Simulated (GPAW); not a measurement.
# TiSe2 (P-3m1) in GPAW: notebook

The runs below take TiSe2 through phonons, G0W0 quasiparticle levels, optical spectrum by the Bethe-Salpeter equation, optical spectrum, with PBEsol, WC, PBE+U.

The COD entry that gives the cell may itself be a prediction, so a difference from it is no test against experiment.

Program: GPAW 26.7.0. These are calculated values, not measurements. Logs are shortened: lines on timing, memory, paths and dates and some standing lists are left out, and cuts for length are marked. The log counts tension as positive stress, the text compression.

### 1 The crystal as given

It takes space group P-3m1 (No. 164, trigonal). The conventional cell has a = 3.536 Å, b = 3.536 Å, c = 6.004 Å, α = 90.00°, β = 90.00°, γ = 120.00°. Se (site symmetry 3m) has 3 Ti at 2.55 Å as nearest neighbours. Ti (site symmetry -3m) has 6 Se at 2.55 Å as nearest neighbours.

### 2 Phonons, PBEsol

run.py

```python
import json
import numpy as np
from ase import Atoms
from ase.constraints import FixSymmetry
from ase.filters import FrechetCellFilter
from ase.io import write
from ase.optimize import BFGS
from ase.spacegroup import crystal
from phonopy import Phonopy
from phonopy.structure.atoms import PhonopyAtoms
from gpaw import GPAW, PW, setup_paths

setup_paths.insert(0, '.')

# Se 2d
# Ti 1a
atoms = crystal(['Se', 'Ti'],
                basis=[[0.6666666667, 0.3333333333, 0.7448],
                       [0.0, 0.0, 0.0]],
                spacegroup=164, setting=1,  # P-3m1
                cellpar=[3.536, 3.536, 6.004, 90.0, 90.0, 120.0],
                primitive_cell=True)

calc = GPAW(mode=PW(660),
            xc='PBEsol',
            kpts={'size': (7, 7, 4), 'gamma': True},
            occupations={'name': 'fermi-dirac', 'width': 0.05},
            nbands=24,
            convergence={'density': 1e-06, 'eigenstates': 1e-09},
            eigensolver={'name': 'davidson', 'niter': 4},
            maxiter=100,
            txt='gpaw.txt')
atoms.calc = calc
atoms.set_constraint(FixSymmetry(atoms))
BFGS(FrechetCellFilter(atoms), trajectory='relax.traj', logfile='-').run(fmax=0.005, steps=40)
atoms.set_constraint()
energy = atoms.get_potential_energy()
forces = atoms.get_forces()
stress = atoms.get_stress()
calc.write('gs.gpw')
write('result.traj', atoms)
print('Cell:', atoms.cell.cellpar().round(4))
print(atoms.get_scaled_positions().round(5))

def force_constants(scale):
    unit = PhonopyAtoms(symbols=atoms.get_chemical_symbols(), cell=atoms.cell[:] * scale**(1 / 3),
                        scaled_positions=atoms.get_scaled_positions())
    ph = Phonopy(unit, supercell_matrix=np.diag([1, 1, 1]), primitive_matrix=np.eye(3), symprec=1e-4)
    ph.generate_displacements(distance=0.01)
    forces = []
    for i, sc in enumerate(ph.supercells_with_displacements):
        a = Atoms(sc.symbols, cell=sc.cell, scaled_positions=sc.scaled_positions, pbc=True)
        c = GPAW(mode=PW(660),
                 xc='PBEsol',
                 kpts={'size': (7, 7, 4), 'gamma': True},
                 occupations={'name': 'fermi-dirac', 'width': 0.05},
                 nbands=24,
                 convergence={'density': 1e-06, 'eigenstates': 1e-09},
                 eigensolver={'name': 'davidson', 'niter': 4},
                 maxiter=100,
                 txt=f'disp-{scale:.3f}-{i:02d}.txt')
        a.calc = c
        f = a.get_forces()
        forces.append(f - f.mean(axis=0))
        print(f'displacement {i}: drift', f.mean(axis=0).round(5), flush=True)
    ph.forces = forces
    ph.produce_force_constants()
    ph.symmetrize_force_constants()
    return ph

qpoints = [[0.0, 0.0, 0.0]]
results = {}
for scale in [1.0]:
    ph = force_constants(scale)
    ph.run_qpoints(qpoints)
    nu = ph.qpoints.frequencies * 33.35641  # THz to cm^-1
    results[f'{scale:.3f}'] = nu.tolist()
    for qp, f in zip(qpoints, nu):
        print(scale, np.round(qp, 4), f.round(2))
json.dump(results, open('phonons.json', 'w'))
```

Potentials or basis: PAW data sets generated in the run's folder for this functional, pw.

Run with:

```sh
> gpaw-setup -f PBEsol Se Ti
> OMP_NUM_THREADS=1 python run.py
```

gpaw.txt:

```text
__  _  _
 | _ |_)|_||  |
 |__||  | ||/\| - 26.7.0

Input parameters:
  mode=PW(ecut=660.0),
  convergence={'density': 1e-06, 'eigenstates': 1e-09},
  eigensolver=Davidson(niter=4),
  kpts=MonkhorstPack(size=(7, 7, 4), gamma=True),
  maxiter=100,
  nbands=24,
  occupations=Occupations(name='fermi-dirac', width=0.05),
  xc=XC(name='PBEsol')

Diagonalizing LCAO Hamiltonian
Converting LCAO to pw mode

            Se

         Se

       Ti

Atoms  # Å, Bohr magnetons
|   | symbol |        x |         y |         z |    initial magnetic moments |
|---|--------|----------|-----------|-----------|-----------------------------|
| 0 |     Se | 1.768000 |  1.020755 |  4.471779 | ( 0.0000,  0.0000,  0.0000) |
| 1 |     Se | 0.000000 |  2.041511 |  1.532221 | ( 0.0000,  0.0000,  0.0000) |
| 2 |     Ti | 0.000000 | -0.000000 | -0.000000 | ( 0.0000,  0.0000,  0.0000) |
[... 150 lines left out ...]
convergence criteria:
- Maximum integral of absolute [dens]ity change: 1e-06 electrons / valence electron
- Maximum integral of absolute [eigenst]ate change: 1e-09 eV^2 / valence electron
- Maximum [total energy] change in last 3 cyles: 0.0005 eV / valence electron
maximum number of iterations: 100

SCF iterations
|iter     | |      energy | eigst |  dens |
|---------|-|-------------|-------|-------|
|iter:   1| |  -18.668174 | -1.62 |       |
|iter:   2| |  -18.541181 | -4.24 | -1.16 |
|iter:   3| |  -18.293704 | -3.66 | -1.22 |
|iter:   4| |  -18.271101 | -4.21 | -1.51 |
|iter:   5| |  -18.279310 | -4.62 | -1.86 |
|iter:   6| |  -18.270075c| -5.20 | -1.95 |
|iter:   7| |  -18.270041c| -6.52 | -3.00 |
|iter:   8| |  -18.270044c| -7.11 | -3.46 |
|iter:   9| |  -18.270044c| -8.61 | -4.28 |
|iter:  10| |  -18.270044c| -9.82c| -4.88 |
|iter:  11| |  -18.270044c|-10.98c| -5.52 |
|iter:  12| |  -18.270044c|-12.41c| -6.44c|
[... 37 lines left out ...]
|         15 |         9.568 |     0.000 |
|         16 |         9.568 |     0.000 |
|        ... |               |           |
|         23 |        18.566 |     0.000 |

No gap
No difference between direct/indirect transitions

Stress tensor  # eV/Ang^3
|         x |         y |        z |
|-----------|-----------|----------|
|  0.018149 | -0.000000 | 0.000000 |
| -0.000000 |  0.018149 | 0.000000 |
|  0.000000 |  0.000000 | 0.007838 |

Forces  # eV/Ang
|        x |        y |        z |
|----------|----------|----------|
|  0.00000 | -0.00000 |  0.05184 |  # Se   0
| -0.00000 |  0.00000 | -0.05184 |  # Se   1
|  0.00000 |  0.00000 |  0.00000 |  # Ti   2

Interpolating wave functions to new cell

            Se

         Se

       Ti
[... 213 lines left out ...]
|         15 |         9.645 |     0.000 |
|         16 |         9.645 |     0.000 |
|        ... |               |           |
|         23 |        18.615 |     0.000 |

No gap
No difference between direct/indirect transitions

Stress tensor  # eV/Ang^3
|         x |         y |        z |
|-----------|-----------|----------|
|  0.015575 | -0.000000 | 0.000000 |
| -0.000000 |  0.015575 | 0.000000 |
|  0.000000 |  0.000000 | 0.005548 |

Forces  # eV/Ang
|        x |        y |        z |
|----------|----------|----------|
| -0.00000 |  0.00000 |  0.00379 |  # Se   0
|  0.00000 |  0.00000 | -0.00379 |  # Se   1
|  0.00000 | -0.00000 |  0.00000 |  # Ti   2

Interpolating wave functions to new cell

            Se

         Se

       Ti
[... 214 lines left out ...]
|         15 |        10.040 |     0.000 |
|         16 |        10.040 |     0.000 |
|        ... |               |           |
|         23 |        19.031 |     0.000 |

No gap
No difference between direct/indirect transitions

Stress tensor  # eV/Ang^3
|        x |         y |         z |
|----------|-----------|-----------|
| 0.001913 |  0.000000 |  0.000000 |
| 0.000000 |  0.001913 | -0.000000 |
| 0.000000 | -0.000000 | -0.005233 |

Forces  # eV/Ang
|        x |        y |        z |
|----------|----------|----------|
|  0.00000 | -0.00000 | -0.21483 |  # Se   0
| -0.00000 |  0.00000 |  0.21483 |  # Se   1
| -0.00000 |  0.00000 |  0.00000 |  # Ti   2

Interpolating wave functions to new cell

            Se

         Se

       Ti
[... 214 lines left out ...]
|         15 |        10.071 |     0.000 |
|         16 |        10.071 |     0.000 |
|        ... |               |           |
|         23 |        19.073 |     0.000 |

No gap
No difference between direct/indirect transitions

Stress tensor  # eV/Ang^3
|        x |        y |         z |
|----------|----------|-----------|
| 0.001012 | 0.000000 |  0.000000 |
| 0.000000 | 0.001012 |  0.000000 |
| 0.000000 | 0.000000 | -0.004674 |

Forces  # eV/Ang
|        x |       y |        z |
|----------|---------|----------|
|  0.00000 | 0.00000 | -0.19922 |  # Se   0
| -0.00000 | 0.00000 |  0.19922 |  # Se   1
| -0.00000 | 0.00000 |  0.00000 |  # Ti   2

Interpolating wave functions to new cell

            Se

         Se

       Ti

Atoms  # Å, Bohr magnetons
|   | symbol |        x |         y |         z |    initial magnetic moments |
|---|--------|----------|-----------|-----------|-----------------------------|
| 0 |     Se | 1.734372 |  1.001340 |  4.437410 | ( 0.0000,  0.0000,  0.0000) |
| 1 |     Se | 0.000000 |  2.002681 |  1.549311 | ( 0.0000,  0.0000,  0.0000) |
| 2 |     Ti | 0.000000 | -0.000000 | -0.000000 | ( 0.0000,  0.0000,  0.0000) |

Unit cell  # Å
| periodic |         x |         y |        z |  lengths |     angles |
|----------|-----------|-----------|----------|----------|------------|
|      yes |  3.468745 |  0.000000 | 0.000000 | 3.468745 |  90.000000 |
|      yes | -1.734372 |  3.004021 | 0.000000 | 3.468745 |  90.000000 |
|      yes | -0.000000 | -0.000000 | 5.986720 | 5.986720 | 120.000000 |

Number of symmetries: 12
Symmetry operations  # r_c * U_cc + t_c -> r_c
|    | kind |            matrix            |
|----|------|------------------------------|
|  0 |  σ   |  1, 1, 0,  0,-1, 0,  0, 0, 1 |
|  1 |  S6  |  1, 1, 0, -1, 0, 0,  0, 0,-1 |
|  2 |  E   |  1, 0, 0,  0, 1, 0,  0, 0, 1 |
|  3 |  C2  |  1, 0, 0, -1,-1, 0,  0, 0,-1 |
|  4 |  C2  |  0, 1, 0,  1, 0, 0,  0, 0,-1 |
|  5 |  C3  |  0, 1, 0, -1,-1, 0,  0, 0, 1 |
|  6 |  S6  |  0,-1, 0,  1, 1, 0,  0, 0,-1 |
|  7 |  σ   |  0,-1, 0, -1, 0, 0,  0, 0, 1 |
|  8 |  σ   | -1, 0, 0,  1, 1, 0,  0, 0, 1 |
|  9 |  i   | -1, 0, 0,  0,-1, 0,  0, 0,-1 |
| 10 |  C3  | -1,-1, 0,  1, 0, 0,  0, 0, 1 |
| 11 |  C2  | -1,-1, 0,  0, 1, 0,  0, 0,-1 |
[... 184 lines left out ...]
|         15 |        10.171 |     0.000 |
|         16 |        10.171 |     0.000 |
|        ... |               |           |
|         23 |        19.241 |     0.000 |

No gap
No difference between direct/indirect transitions

Stress tensor  # eV/Ang^3
|         x |         y |        z |
|-----------|-----------|----------|
| -0.001227 | -0.000000 | 0.000000 |
|  0.000000 | -0.001227 | 0.000000 |
|  0.000000 |  0.000000 | 0.002435 |

Forces  # eV/Ang
|       x |       y |        z |
|---------|---------|----------|
| 0.00000 | 0.00000 | -0.02900 |  # Se   0
| 0.00000 | 0.00000 |  0.02900 |  # Se   1
| 0.00000 | 0.00000 |  0.00000 |  # Ti   2

Interpolating wave functions to new cell

            Se

         Se

       Ti

Atoms  # Å, Bohr magnetons
|   | symbol |        x |         y |         z |    initial magnetic moments |
|---|--------|----------|-----------|-----------|-----------------------------|
| 0 |     Se | 1.735040 |  1.001726 |  4.436338 | ( 0.0000,  0.0000,  0.0000) |
| 1 |     Se | 0.000000 |  2.003451 |  1.549667 | ( 0.0000,  0.0000,  0.0000) |
| 2 |     Ti | 0.000000 | -0.000000 | -0.000000 | ( 0.0000,  0.0000,  0.0000) |

Unit cell  # Å
| periodic |         x |        y |         z |  lengths |     angles |
|----------|-----------|----------|-----------|----------|------------|
|  
[... cut ...]
     core: 2.67  # [Å]
    projectors
    | kind |    occ | energy [eV] | rcut [Å] |
    |------|--------|-------------|----------|
    |   4s |  2.000 |     -17.281 |    0.847 |
    |   4p |  4.000 |      -6.511 |    1.005 |
    |    s |        |       9.930 |    0.847 |
    |    p |        |      20.700 |    1.005 |
    |    d |        |       0.000 |    0.847 |

    Using partial waves for Se as LCAO basis
[... 112 lines left out ...]
|         15 |        10.223 |     0.000 |
|         16 |        10.223 |     0.000 |
|        ... |               |           |
|         23 |        19.360 |     0.000 |

No gap
No difference between direct/indirect transitions

Stress tensor  # eV/Ang^3
|        x |         y |         z |
|----------|-----------|-----------|
| 0.001709 | -0.000000 |  0.000000 |
| 0.000000 |  0.001709 | -0.000000 |
| 0.000000 | -0.000000 |  0.001726 |

Forces  # eV/Ang
|        x |        y |        z |
|----------|----------|----------|
|  0.00000 |  0.00000 |  0.03079 |  # Se   0
|  0.00000 |  0.00000 | -0.03079 |  # Se   1
| -0.00000 | -0.00000 |  0.00000 |  # Ti   2

Interpolating wave functions to new cell

            Se

         Se

       Ti
[... 213 lines left out ...]
|         15 |        10.264 |     0.000 |
|         16 |        10.264 |     0.000 |
|        ... |               |           |
|         23 |        19.408 |     0.000 |

No gap
No difference between direct/indirect transitions

Stress tensor  # eV/Ang^3
|         x |         y |         z |
|-----------|-----------|-----------|
|  0.000507 | -0.000000 |  0.000000 |
| -0.000000 |  0.000507 | -0.000000 |
|  0.000000 | -0.000000 |  0.000301 |

Forces  # eV/Ang
|       x |        y |        z |
|---------|----------|----------|
| 0.00000 |  0.00000 |  0.00931 |  # Se   0
| 0.00000 | -0.00000 | -0.00931 |  # Se   1
| 0.00000 |  0.00000 |  0.00000 |  # Ti   2

Interpolating wave functions to new cell

            Se

         Se

       Ti
[... 213 lines left out ...]
|         15 |        10.273 |     0.000 |
|         16 |        10.273 |     0.000 |
|        ... |               |           |
|         23 |        19.415 |     0.000 |

No gap
No difference between direct/indirect transitions

Stress tensor  # eV/Ang^3
|        x |         y |         z |
|----------|-----------|-----------|
| 0.000020 |  0.000000 |  0.000000 |
| 0.000000 |  0.000020 | -0.000000 |
| 0.000000 | -0.000000 | -0.000015 |

Forces  # eV/Ang
|        x |       y |        z |
|----------|---------|----------|
|  0.00000 | 0.00000 |  0.00025 |  # Se   0
| -0.00000 | 0.00000 | -0.00025 |  # Se   1
| -0.00000 | 0.00000 |  0.00000 |  # Ti   2

# Writing to gs.gpw (mode='')
```

It took 20 min on 1 thread of Arm Neoverse V1, shared host; peak memory 0.44 GiB.

What came out:

```
Free energy                            : -18.2932 eV
Relaxed volume                         : 20.55 Å³/atom
Relaxed cell                           : a = 3.474 Å, b = 3.474 Å, c = 5.901 Å, α = 90.00°, β = 90.00°, γ = 120.00°
Space group after relaxing (to 0.05 Å) : P-3m1 (No. 164)
Pressure after relaxing                : 0.0 GPa
Band gap on the k mesh                 : none (metal or under the smearing width)
Highest phonon frequency at Γ          : 320 cm⁻¹
```

Final structure:
```cif
data_structure
_symmetry_space_group_name_H-M 'P 1'
_symmetry_Int_Tables_number 1
_cell_length_a 3.4738
_cell_length_b 3.4738
_cell_length_c 5.9005
_cell_angle_alpha 90.000
_cell_angle_beta 90.000
_cell_angle_gamma 120.000
_cell_volume 61.66
loop_
_atom_site_label
_atom_site_type_symbol
_atom_site_fract_x
_atom_site_fract_y
_atom_site_fract_z
_atom_site_occupancy
Se1 Se 0.66667 0.33333 0.73785 1
Se2 Se 0.33333 0.66667 0.26215 1
Ti1 Ti 0.00000 0.00000 0.00000 1
```

Phonon frequencies in cm⁻¹ (negative: imaginary):
| q point | frequencies |
| --- | --- |
| (0.000, 0.000, 0.000) | 0 0 0 140 140 197 197 204 320 |

Caveat: this functional lacks dispersion, which binds the layers, so the pressure and a relaxed spacing across them are unreliable.

(Continued in part 2 of 4.)
